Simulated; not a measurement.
A single-point calculation of Ta₂O₅ (Cmmm) from a database of computed structures with a plane-wave code, at the level HSE06. The cell was relaxed with r2SCAN and then strained (uniaxial +2.0 % along z, other directions held), with the atoms relaxed again with r2SCAN; k points keep the names of the unstrained zone.

input.yaml:
```yaml
crystal:
  lattice:
    - [3.8378397869, 0.0, -0.0304957276]
    - [0.0, 3.8578531213, 0.0]
    - [-1.8681013852, 0.0, 6.662290765]
  atoms:
    - { symbol: Ta, position: [0.644369079, 0.0, 0.7890081557] }
    - { symbol: Ta, position: [0.355630921, 0.0, 0.2109918443] }
    - { symbol: O, position: [0.6481072729, 0.5, 0.7966406244] }
    - { symbol: O, position: [0.3518927271, 0.5, 0.2033593756] }
    - { symbol: O, position: [0.1857218175, 0.0, 0.8717051681] }
    - { symbol: O, position: [0.8142781825, 0.0, 0.1282948319] }
    - { symbol: O, position: [0.5, 0.0, 0.5] }
kpoints:
  mp_grid: { grid: [4, 4, 4] }
  band_path:
    path:
      - [0.0, 0.0, 0.0]
      - [0.0, 0.0, 0.5]
      - [0.4566462149, 0.0, 0.2716830376]
      - [0.5433537851, 0.0, -0.2716695807]
      - [0.0, -0.5, 0.0]
      - [0.5433537851, -0.5, -0.2716695807]
      - [0.4566462149, -0.5, 0.2716830376]
      - [0.0, -0.5, 0.5]
      - [0.5, 0.0, 6.7285e-06]
      - [-0.5, -0.5, -0.005208]
    npoints: 1
hamiltonian:
  xc: hse06
scf:
  occupations: { method: fixed }
  n_extra_bands: 5
output:
  forces: true
  stress: true
  eigenvalues: true
  write_density: true
  write_potential: true
  elf: true
  volumetric_format: npy
```

It took 29 s on 1 × NVIDIA H100 80GB HBM3 with 2 threads of AMD EPYC 7R13 Processor (Zen 3), with other jobs on the host, load about 1.8 per core; peak host memory 2.6 GiB.

The log, with set-up remarks and timings taken out:
```
Functional definition: HSE06
  parameter a = 0.25
  parameter omega = 0.11/bohr
  exchange = pbe_x - a*pbe_x_sr(omega) + a*exact_x_sr(omega)
  correlation = pbe_c
Crystal: 7 atoms, lattice volume = 98.421 Å³
Basis set: ecut = 420 eV, 1945 PW (Γ)
Bands: 33, of which v1, the nominal top of the filled ones, is band 28 counted from 1 (27 counted from 0)
Symmetry: 4 space group operations
Space group: P2/m (ITA 10)
k-points: 30 of 64
[warm-up without exact exchange]
SCF 1 stopped early in 4 iterations: F = -22709.148442 eV  dr2 = 5.29e-4
[exact exchange on]
Exchange kernel: α = 0.2500, screened, ω = 0.2079 Å⁻¹, Wigner–Seitz truncation, v(0) = 1036.1381 eV·Å³, q-mesh 4×4×4
SCF 2 stopped early in 7 iterations: F = -22709.319012 eV  dr2 = 4.95e-6
hybrid outer 1: dexx = +3.301e-2 eV, tail = 5.03e-5 eV
SCF 3 converged in 6 iterations: F = -22709.318428 eV  dr2 = 3.30e-9
hybrid outer 2: dexx = +1.237e-6 eV, tail = 1.97e-8 eV, Δε = 2.42e-3 eV, ΔF = 5.09e-3 eV/Å
hybrid SCF converged: 2 outer / 13 inner (+4 warm-up)
Free energy (F): -22709.318428 eV
Fermi energy:    5.814603 eV
--- Per-component energies (eV) ---
  E_band       = -672.191213
  E_kinetic    = 1598.913643
  E_local      = -4419.274499
  E_nonlocal   = 265.876806
  E_hartree    = 1637.249640
  E_xc         = -640.764348
  E_vxc        = -693.626103
  E_exx        = -168.930730
  E_paw        = -17575.624423
  E_vpaw       = -360.731370
  E_ewald      = -3399.937538
  E_core_change = -6.839271
--- Forces (eV/Å), atoms counted from 1 ---
  atom   1  Ta      0.00157      0.00000    -0.05834
  atom   2  Ta    -0.00157      0.00000      0.05834
  atom   3  O     -0.00095      0.00000    -0.00936
  atom   4  O       0.00095      0.00000      0.00936
  atom   5  O       0.00329      0.00000      0.03694
  atom   6  O     -0.00329      0.00000    -0.03694
  atom   7  O       0.00000      0.00000      0.00000
--- Stress (GPa, compression-positive) ---
       -4.317667       0.000000      -0.034207
        0.000000      -2.565401       0.000000
       -0.034207       0.000000      -8.509091
  P = ⅓ Tr σ = -5.1307 GPa (-51.307 kbar)
--- Band table (eV; the first three rows and the last of 30) ---
  k-point 0: bands = […, 4.2788, 4.7408, 4.8327, 4.9269, 5.1335, 5.2210, 9.5235, 9.8856, 10.0215, 11.6581, …]
  k-point 1: bands = […, 4.3919, 4.8086, 4.8301, 4.8358, 5.0552, 5.1522, 9.5036, 9.9081, 10.0065, 11.7486, …]
  k-point 2: bands = […, 4.5710, 4.6644, 4.8438, 4.9526, 4.9679, 5.0059, 9.4857, 9.9287, 9.9939, 11.7153, …]
  k-point 29: bands = […, 2.4017, 3.1524, 3.7994, 5.1230, 5.7073, 5.8141, 10.4492, 12.3638, 13.0911, 13.7360, …]
```

The rows of the band table are 0: (0, 0, 0) = Γ, 1: (0, 0, 1/4), 2: (0, 0, -1/2) = Y, 29: (-1/2, -1/2, -1/2).

bands.tsv, columns around the gap (it counts bands from 0):
```tsv
# k_distance	band_23	band_24	band_25	band_26	band_27	band_28	band_29	band_30	band_31
# fermi_ev = 5.814603
# [0, 0, 0] at k_distance = 0.000000
# [0, 0, 0.5] at k_distance = 0.472616
# [0.4566462149, 0, 0.2716830376] at k_distance = 1.220199
# [0.5433537851, 0, -0.2716695807] at k_distance = 1.713630
# [0, -0.5, 0] at k_distance = 2.919621
# [0.5433537851, -0.5, -0.2716695807] at k_distance = 3.809154
# [0.4566462149, -0.5, 0.2716830376] at k_distance = 4.302586
# [0, -0.5, 0.5] at k_distance = 5.050168
# [0.5, 0, 0.0000067285] at k_distance = 6.228686
# [-0.5, -0.5, -0.005208] at k_distance = 8.118610
# levels_relative_to = fermi_ev
0.000	-1.074	-0.982	-0.888	-0.681	-0.594	3.709	4.071	4.207	5.844
0.473	-1.150	-0.971	-0.862	-0.847	-0.809	3.671	4.114	4.179	5.901
1.220	-1.597	-1.333	-1.325	-0.984	-0.811	3.906	4.666	5.506	6.196
1.714	-1.597	-1.333	-1.325	-0.984	-0.811	3.906	4.666	5.506	6.196
2.920	-2.527	-2.472	-1.818	-1.792	-0.324	6.105	7.209	7.394	7.425
3.809	-2.695	-2.247	-0.649	-0.109	-0.039	4.737	6.446	7.261	7.892
4.303	-2.695	-2.247	-0.649	-0.109	-0.039	4.737	6.446	7.261	7.892
5.050	-2.538	-2.229	-1.850	-1.405	-0.388	5.901	7.185	7.203	7.424
6.229	-1.535	-1.361	-1.300	-0.992	-0.795	3.949	4.544	5.439	6.114
8.119	-2.661	-2.016	-0.693	-0.108	0.000	4.632	6.552	7.277	7.921
```
In order the rows are Γ, Y, C₀, Σ₀, Z, A₀, E₀, T, S, (-1/2, -1/2, -0.005).

Planar averages along the third cell vector, from rho_z.tsv and v_z.tsv (valence density with its augmentation; electrostatic potential energy of an electron, of which only differences have a meaning):

| z (Å) | ρ (e/Å³) | v_es (eV) |
| --- | --- | --- |
| 0.00 | 0.165 | 10.84 |
| 0.29 | 0.241 | 9.28 |
| 0.58 | 0.514 | 4.92 |
| 0.86 | 0.947 | -0.77 |
| 1.15 | 1.272 | -5.35 |
| 1.44 | 1.237 | -5.91 |
| 1.73 | 0.932 | -2.39 |
| 2.02 | 0.483 | 2.95 |
| 2.31 | 0.191 | 7.42 |
| 2.59 | 0.129 | 10.29 |
| 2.88 | 0.198 | 10.82 |
| 3.17 | 0.368 | 9.60 |
| 3.60 | 0.442 | 9.08 |
| 3.89 | 0.276 | 10.23 |
| 4.18 | 0.149 | 10.98 |
| 4.47 | 0.138 | 9.04 |
| 4.76 | 0.305 | 5.49 |
| 5.05 | 0.706 | 0.10 |
| 5.33 | 1.114 | -4.42 |
| 5.62 | 1.296 | -6.26 |
| 5.91 | 1.147 | -3.44 |
| 6.20 | 0.722 | 2.23 |
| 6.49 | 0.349 | 7.25 |
| 6.78 | 0.183 | 10.53 |

With HSE06 the valence top lies at k = (-1/2, -1/2, -0.005) and the conduction bottom at Y, 3.67 eV higher; the smallest vertical gap, at Γ, is 4.30 eV. With the atoms held, the mean pressure is -5.1 GPa (compression positive). (The program warns that its thresholds are loose for a hybrid's stress.) The largest force is 0.06 eV/Å.

The values are computed, spin-unpolarised, and not measurements.

No spin-orbit coupling is included; it can move band edges with weight on the heavy atoms by tenths of an eV.

The meshes of the hybrids are coarse, so their gaps aren't converged to the digits shown.
